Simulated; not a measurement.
# Ta2O5 (Pmmm): a series of runs

The runs below take Ta2O5 through band structure, with PBEsol, r2SCAN.

All numbers are computed with an electronic-structure code; they aren't measurements. Logs are shortened: lines on timing, memory, paths and dates and some standing lists are left out, and cuts for length are marked.

## Step 1: The structure

It takes space group Pmmm (No. 47, orthorhombic). The conventional cell has a = 3.677 Å, b = 3.897 Å, c = 6.217 Å, α = 90.00°, β = 90.00°, γ = 90.00°. Ta (site symmetry mmm) has 6 O at 1.84 to 1.98 Å as nearest neighbours. Ta (site symmetry mmm) has 6 O at 1.95 to 2.16 Å as nearest neighbours. Around O (site symmetry mmm) lie 2 Ta at 1.95 Å. O (site symmetry mmm) has 2 Ta at 1.84 Å as nearest neighbours. Around O (site symmetry mmm) lie 2 Ta at 1.95 Å. O (site symmetry mm2) has 3 Ta at 1.98 to 2.16 Å and 1 O at 2.25 Å as nearest neighbours.

## Step 2: Band structure, PBEsol

Input file input.yaml:

```yaml
crystal:
  lattice:
    - [3.677, 0.0, 0.0]
    - [0.0, 3.897, 0.0]
    - [0.0, 0.0, 6.217]
  atoms:
    - { symbol: Ta, position: [0.0, 0.0, 0.0] }
    - { symbol: Ta, position: [0.5, 0.0, 0.5] }
    - { symbol: O, position: [0.0, 0.5, 0.0] }
    - { symbol: O, position: [0.5, 0.0, 0.0] }
    - { symbol: O, position: [0.5, 0.5, 0.5] }
    - { symbol: O, position: [0.0, 0.0, 0.681] }
    - { symbol: O, position: [0.0, 0.0, 0.319] }
hamiltonian:
  xc: pbesol
  pseudopotentials: { kind: paw }
kpoints:
  mp_grid: { grid: [7, 7, 5] }
  band_path:
    path:
      - [[0.0, 0.0, 0.0], [0.5, 0.0, 0.0], [0.5, 0.5, 0.0], [0.0, 0.5, 0.0], [0.0, 0.0, 0.0], [0.0, 0.0, 0.5], [0.5, 0.0, 0.5], [0.5, 0.5, 0.5], [0.0, 0.5, 0.5], [0.0, 0.0, 0.5]]
      - [[0.0, 0.5, 0.0], [0.0, 0.5, 0.5]]
      - [[0.5, 0.0, 0.5], [0.5, 0.0, 0.0]]
      - [[0.5, 0.5, 0.0], [0.5, 0.5, 0.5]]
    npoints: 10
scf:
  occupations: { method: fermi_dirac, width: 0.05 }
  n_extra_bands: 17
output:
  forces: true
  stress: true
  eigenvalues: true
  fatbands: false
```

Potentials or basis: built-in PAW.

On the command line:

```console
> dft run input.yaml --threads 4 --pin off --max-ram 11264MiB --backend cpu --events-out ev --progress --plain --runs-dir out
```

The program printed:

```text
Warning: RAYON_NUM_THREADS=4 ignored (pool sized by the plan → 4); use --threads N
scf.n_extra_bands = 17 over 28 filled bands (N_el = 56.0): the run solves 45 bands
Engine: dft, aarch64-unknown-linux-gnu
Pseudopotentials: kind: paw
Pseudopotential: Ta, paw, valence charge 13, recommended cutoff 420 eV (normal), Ta.paw
Pseudopotential: O, paw, valence charge 6, recommended cutoff 420 eV (normal), O.paw
Functional definition: PBEsol
  exchange = pbesol_x
  correlation = pbesol_c
Crystal: 7 atoms, lattice volume = 89.085 Å³
Basis set: ecut = 420 eV, 1749 PW (Γ), exchange–correlation on 50×54×90 points (8 copies of the dense FFT grid, shifted against one another)
Bands: 45, of which v1, the nominal top of the filled ones, is band 28 counted from 1 (27 counted from 0)
Symmetry: 8 space group operations
Space group: Pmmm (ITA 47), of the structure as read, at distance tolerance 4.5e-5 Å
k-points: 48 of 245
Non-local potential: Ta, projectors of the file, l = 0: 3, l = 1: 2, l = 2: 2, l = 3: 1
Non-local potential: O, projectors of the file, l = 0: 2, l = 1: 2, l = 2: 1
PAW form: soft (Blöchl's): semilocal exchange-correlation on the pseudo side does not see the compensation charge
PAW frozen core: Ta, regenerated for the run's functional, and the local potential with it (the file was generated under x = pbe(κ = 0.804, μ = 0.2195149727645171), c = pbe(β = 0.06672455060314922))
PAW frozen core: O, regenerated for the run's functional, and the local potential with it (the file was generated under x = pbe(κ = 0.804, μ = 0.2195149727645171), c = pbe(β = 0.06672455060314922))
PAW one-centre angular grid: Ta, 590 points (default); XC on 64 Gauss nodes
PAW one-centre angular grid: O, 110 points (default); XC on 64 Gauss nodes
Initial density: superposition of atomic densities (neutral atoms: chi_scale 0, normalization atom), corrected by the library's trained network
Initial wavefunctions: pseudopotential atomic-orbital guess
Functional: x = pbesol(κ = 0.804, μ = 0.12345679012345678), c = pbesol(β = 0.046)
SCF iter   1: F=—  HF=-22422.214589 eV  |F-HF|=—  |Δ(HF+E_count)|=         —  Δρ=1.54e-2  dr2=1.63e-1  ethr=1.77e-3  ⟨swp⟩=6.0  Hψ=9304  notcnv=0  defer=140
preconditioner: auto → Resta (q_TF=auto, 2.525 Å⁻¹)  ε∞=3.8  [insulator: Δε(μ)=0.357 eV  Ē_g=14.931 eV  σ=0.050 eV  W_gap=0.94  n_scr=20 (ndim 8)  ℏωp=24.9 eV  f_vac=0.093  D(μ)=0.10/eV (n_scr^D=0)  ε∞_Penn≈3.8]
SCF iter   2: F=—  HF=-22422.181793 eV  |F-HF|=—  |Δ(HF+E_count)|=   3.28e-2  Δρ=5.47e-3  dr2=3.01e-2  ethr=2.91e-4  ⟨swp⟩=2.0  Hψ=3534  notcnv=0  defer=422
SCF iter   3: F=—  HF=-22422.176700 eV  |F-HF|=—  |Δ(HF+E_count)|=   5.09e-3  Δρ=2.58e-3  dr2=5.40e-3  ethr=5.38e-5  ⟨swp⟩=2.0  Hψ=2701  notcnv=0  defer=422
SCF iter   4: F=—  HF=-22422.176121 eV  |F-HF|=—  |Δ(HF+E_count)|=   5.80e-4  Δρ=1.02e-3  dr2=8.35e-4  ethr=9.64e-6  ⟨swp⟩=2.3  Hψ=2584  notcnv=0  defer=422
SCF iter   5: F=—  HF=-22422.176064 eV  |F-HF|=—  |Δ(HF+E_count)|=   5.68e-5  Δρ=3.62e-4  dr2=1.10e-4  ethr=1.49e-6  ⟨swp⟩=2.0  Hψ=2556  notcnv=0  defer=422
SCF iter   6: F=—  HF=-22422.176076 eV  |F-HF|=—  |Δ(HF+E_count)|=   1.20e-5  Δρ=1.08e-4  dr2=1.09e-5  ethr=1.96e-7  ⟨swp⟩=2.1  Hψ=2514  notcnv=0  defer=422
SCF iter   7: F=—  HF=-22422.176136 eV  |F-HF|=—  |Δ(HF+E_count)|=   5.97e-5  Δρ=8.98e-5  dr2=6.14e-6  ethr=1.95e-8  ⟨swp⟩=2.0  Hψ=2887  notcnv=0  defer=422
SCF iter   8: F=—  HF=-22422.176136 eV  |F-HF|=—  |Δ(HF+E_count)|=   7.30e-8  Δρ=1.70e-5  dr2=2.28e-7  ethr=1.10e-8  ⟨swp⟩=2.0  Hψ=2571  notcnv=0  defer=422
SCF iter   9: F=-22422.176136 eV  HF=-22422.176136 eV  |F-HF|=2.06e-9  |Δ(HF+E_count)|=   2.57e-7  Δρ=5.95e-6  dr2=2.85e-8  ethr=1.79e-10  ⟨swp⟩=10.0  Hψ=9589  notcnv=0
SCF 1 converged in 9 iterations: F = -22422.176136 eV  dr2 = 2.85e-8
NSCF: frozen V_eff on 124 k-points
SCF converged after 9 iterations
Free energy (F): -22422.176136 eV
Harris-Foulkes:  -22422.176136 eV  (|F-HF|=2.06e-9)
Internal energy: -22422.174579 eV  (E = F + TS)
E sigma→0 (E₀):  -22422.175357 eV
Entropy (-TS):   -0.001557 eV (-0.222 meV/atom)
Fermi energy:    9.212043 eV
--- Per-component energies (eV) ---
  E_band       = -481.281127
  E_kinetic    = 1598.887482
  E_local      = -3737.314501  (includes V_loc(G=0)·N_el)
  E_nonlocal   = 275.337647
  E_hartree    = 1330.364792
  E_xc         = -794.057377
  E_vxc        = -869.412357  (∫ρ·V_xc dr)
  E_paw        = -17307.539533  (= ΣΔE_a)
  E_vpaw       = -409.525054  (= ΣTr[D̂ρ^β])
  E_aug_tail   = 0.012568  (compensation charges beyond the density's cutoff)
  E_ewald      = -3788.469389
  E_core_change = 0.603732  (= ΣΔE_core)
  E_smearing   = -0.001557  (= −TS)
  E_closure    = -0.000000  (closes the sum)
  Σ components = -22422.176136   (vs F -22422.176136, Δ=0.00e0)
--- Forces (eV/Å), atoms counted from 1 ---
  atom   1  Ta     0.00000000     0.00000000     0.00000000
  atom   2  Ta     0.00000000     0.00000000    -0.00000000
  atom   3  O      0.00000000     0.00000000     0.00000000
  atom   4  O     -0.00000000     0.00000000    -0.00000000
  atom   5  O      0.00000000     0.00000000    -0.00000000
  atom   6  O     -0.00000000     0.00000000    -0.82866593
  atom   7  O      0.00000000     0.00000000     0.82866593
  max |Σ_I F_I| component: 9.79e-29 eV/Å
--- Stress (GPa, compression-positive) ---
        2.847927       0.000000       0.000000
        0.000000      -6.683609      -0.000000
        0.000000      -0.000000      11.715996
  P = ⅓ Tr σ = 2.6268 GPa (26.268 kbar)
--- Band table (eV; the first three rows and the last of 48) ---
  k-point 0: bands = ["-60.9800", "-58.3144", "-27.5602", "-27.2841", "-27.1840", "-25.2492", "-25.1543", "-24.8124", "-10.2896", "-9.6830", "-9.4896", "-8.0794", "-7.8019", "1.7297", "2.8539", "5.0080", "5.1778", "5.1883", "5.5593", "6.1818", "6.2644", "6.6876", "6.8591", "7.1704", "7.5192", "8.1928", "8.2712", "8.4551", "9.4172", "9.8352", "10.2266", "11.2386", "11.4269", "12.7487", "14.0959", "14.9045", "15.7167", "16.9572", "17.8903", "18.2538", "19.4979", "20.5362", "22.9209", "23.1450", "24.0725"]
  k-point 1: bands = ["-60.9800", "-58.3144", "-27.5593", "-27.2841", "-27.1839", "-25.2493", "-25.1562", "-24.8124", "-10.1858", "-9.7005", "-9.4549", "-8.2798", "-7.7911", "2.1105", "2.9285", "4.8934", "5.1113", "5.1909", "5.6131", "6.0519", "6.3080", "6.6700", "6.8321", "7.0848", "7.1232", "7.9659", "8.2613", "8.4536", "9.7361", "9.8412", "10.3239", "11.4170", "11.4998", "12.6173", "14.4339", "15.0089", "15.5202", "16.8172", "17.3595", "18.4131", "20.0828", "20.5887", "22.7347", "22.9052", "24.1952"]
  k-point 2: bands = ["-60.9800", "-58.3144", "-27.5578", "-27.2841", "-27.1838", "-25.2495", "-25.1593", "-24.8124", "-9.9633", "-9.7630", "-9.3383", "-8.6687", "-7.7850", "2.9211", "3.0707", "4.6829", "5.0302", "5.2013", "5.6716", "5.8467", "6.0605", "6.3866", "6.6415", "6.7815", "7.0656", "7.8296", "8.2466", "8.4513", "9.8509", "10.2464", "10.5009", "11.4008", "11.9560", "12.3853", "14.7553", "15.1550", "15.4095", "16.1676", "17.1586", "18.5618", "20.7316", "20.9236", "22.2717", "22.8135", "23.1648"]
  k-point 47: bands = ["-60.9778", "-58.3126", "-27.5368", "-27.3759", "-27.2954", "-25.4827", "-25.1376", "-24.9092", "-9.1566", "-8.7330", "-8.2970", "-7.5125", "-6.4361", "1.7671", "2.0296", "2.0501", "2.9411", "3.4780", "3.7435", "4.0788", "4.6190", "4.7767", "5.4694", "5.7538", "5.8371", "6.7314", "8.1503", "9.0182", "10.0085", "12.3024", "12.4106", "13.0943", "14.5447", "15.0264", "16.3610", "16.7730", "17.6955", "18.1672", "19.7198", "20.1902", "20.8173", "21.1444", "21.8771", "22.3800", "23.4762"]
```

Run time: 7.8 s. Hardware: 4 threads of Arm Neoverse V1, shared host; peak memory 0.51 GiB.

Results:

| Quantity | Value |
| --- | --- |
| Free energy | -22422.1761 eV |
| Pressure | 2.6 GPa |
| Largest force | 0.829 eV/Å |
| Band gap on the k mesh | 0.33 eV, indirect (least direct gap 0.50 eV) |
| Band gap along the path | 0.19 eV, indirect (least direct gap 0.35 eV) |

Forces on the atoms (eV/Å):
```
Ta   0.000  0.000  0.000
Ta   0.000  0.000  0.000
O    0.000  0.000  0.000
O    0.000  0.000  0.000
O    0.000  0.000  0.000
O    0.000  0.000 -0.829
O    0.000  0.000  0.829
```

Levels at the corners of the path, in eV from the valence-band top:
| point | band 24 | band 25 | band 26 | band 27 | band 28 | band 29 | band 30 | band 31 | band 32 | band 33 |
| --- | --- | --- | --- | --- | --- | --- | --- | --- | --- | --- |
| Γ | -1.93 | -1.58 | -0.91 | -0.83 | -0.65 | 0.31 | 0.73 | 1.12 | 2.13 | 2.32 |
| X | -2.46 | -2.16 | -1.57 | -1.22 | -1.17 | 0.19 | 0.30 | 2.35 | 3.34 | 3.66 |
| S | -2.31 | -2.30 | -1.73 | -0.85 | 0.00 | 0.35 | 3.31 | 3.37 | 4.23 | 5.95 |
| Y | -2.59 | -2.51 | -1.73 | -1.36 | -0.80 | 0.55 | 2.19 | 3.68 | 3.73 | 5.38 |
| Γ | -1.93 | -1.58 | -0.91 | -0.83 | -0.65 | 0.31 | 0.73 | 1.12 | 2.13 | 2.32 |
| Z | -2.33 | -2.05 | -1.29 | -0.86 | -0.65 | 0.75 | 1.23 | 1.43 | 2.29 | 2.94 |
| U | -2.60 | -2.44 | -1.46 | -1.16 | -1.06 | 0.27 | 0.81 | 1.39 | 3.11 | 4.18 |
| R | -3.66 | -3.25 | -2.57 | -0.91 | 0.00 | 0.89 | 3.18 | 3.35 | 4.14 | 5.60 |
| T | -2.67 | -2.52 | -1.81 | -1.78 | -1.37 | 1.41 | 2.98 | 3.68 | 3.75 | 5.37 |
| Z | -2.33 | -2.05 | -1.29 | -0.86 | -0.65 | 0.75 | 1.23 | 1.43 | 2.29 | 2.94 |
| Y | -2.59 | -2.51 | -1.73 | -1.36 | -0.80 | 0.55 | 2.19 | 3.68 | 3.73 | 5.38 |
| T | -2.67 | -2.52 | -1.81 | -1.78 | -1.37 | 1.41 | 2.98 | 3.68 | 3.75 | 5.37 |
| U | -2.60 | -2.44 | -1.46 | -1.16 | -1.06 | 0.27 | 0.81 | 1.39 | 3.11 | 4.18 |
| X | -2.46 | -2.16 | -1.57 | -1.22 | -1.17 | 0.19 | 0.30 | 2.35 | 3.34 | 3.66 |
| S | -2.31 | -2.30 | -1.73 | -0.85 | 0.00 | 0.35 | 3.31 | 3.37 | 4.23 | 5.95 |
| R | -3.66 | -3.25 | -2.57 | -0.91 | 0.00 | 0.89 | 3.18 | 3.35 | 4.14 | 5.60 |

Caveat: the k mesh misses the band edges, so the gap on the mesh is wider than the one along the path; the pressure holds a Pulay correction of +0.7 GPa for the finite cutoff; spin-orbit coupling is left out, which moves the levels of the heavy elements; the PAW data sets come from PBE, with cores solved anew for the run's functional, which leaves a small shift of forces and pressure.

## Step 3: Band structure, r2SCAN

Changes to input.yaml since step 2:

```diff
@@ -14,3 +14,3 @@
 hamiltonian:
-  xc: pbesol
+  xc: r2scan
   pseudopotentials: { kind: paw }
@@ -32,2 +32,6 @@
   eigenvalues: true
-  fatbands: false
+  fatbands: true
+  write_density: true
+  write_potential: true
+  elf: true
+  volumetric_format: npy
```

Potentials or basis: built-in PAW.

On the command line:

```console
> dft run input.yaml --threads 4 --pin off --max-ram 11264MiB --backend cpu --events-out ev --progress --plain --runs-dir out
```

It took 15 s on 4 threads of Arm Neoverse V2, shared host; peak memory 0.74 GiB.

Results (log left out):

- Free energy: -22737.6458 eV
- Pressure: 2.9 GPa
- Largest force: 0.784 eV/Å
- Band gap on the k mesh: 0.61 eV, indirect (least direct gap 0.84 eV)
- Band gap along the path: 0.47 eV, indirect (least direct gap 0.69 eV)

Forces on the atoms (eV/Å):
```
Ta   0.000  0.000  0.000
Ta   0.000  0.000  0.000
O    0.000  0.000  0.000
O    0.000  0.000  0.000
O    0.000  0.000  0.000
O    0.000  0.000 -0.784
O    0.000  0.000  0.784
```

Stress tensor (GPa, compression positive):
```
 2.58  0.00  0.00
 0.00 -7.16  0.00
 0.00  0.00 13.14
```

Levels at the corners of the path, in eV from the valence-band top:
```tsv
point	band 26	band 27	band 28	band 29	band 30	band 31
Γ	-0.93	-0.87	-0.67	0.68	1.09	1.39
X	-1.55	-1.26	-1.16	0.47	0.64	2.64
S	-1.84	-0.86	0.00	0.69	3.58	3.59
Y	-1.85	-1.43	-0.83	0.94	2.67	3.99
Γ	-0.93	-0.87	-0.67	0.68	1.09	1.39
Z	-1.27	-0.90	-0.67	1.10	1.55	1.65
U	-1.46	-1.16	-1.11	0.54	1.13	1.79
R	-2.66	-0.95	0.00	1.21	3.39	3.62
T	-1.91	-1.90	-1.36	1.76	3.48	3.99
Z	-1.27	-0.90	-0.67	1.10	1.55	1.65
Y	-1.85	-1.43	-0.83	0.94	2.67	3.99
T	-1.91	-1.90	-1.36	1.76	3.48	3.99
U	-1.46	-1.16	-1.11	0.54	1.13	1.79
X	-1.55	-1.26	-1.16	0.47	0.64	2.64
S	-1.84	-0.86	0.00	0.69	3.58	3.59
R	-2.66	-0.95	0.00	1.21	3.39	3.62
```

Caveat: the k mesh misses the band edges, so the gap on the mesh is wider than the one along the path; spin-orbit coupling is left out, which moves the levels of the heavy elements; the PAW data sets come from PBE, with cores solved anew for the run's functional, which leaves a small shift of forces and pressure.
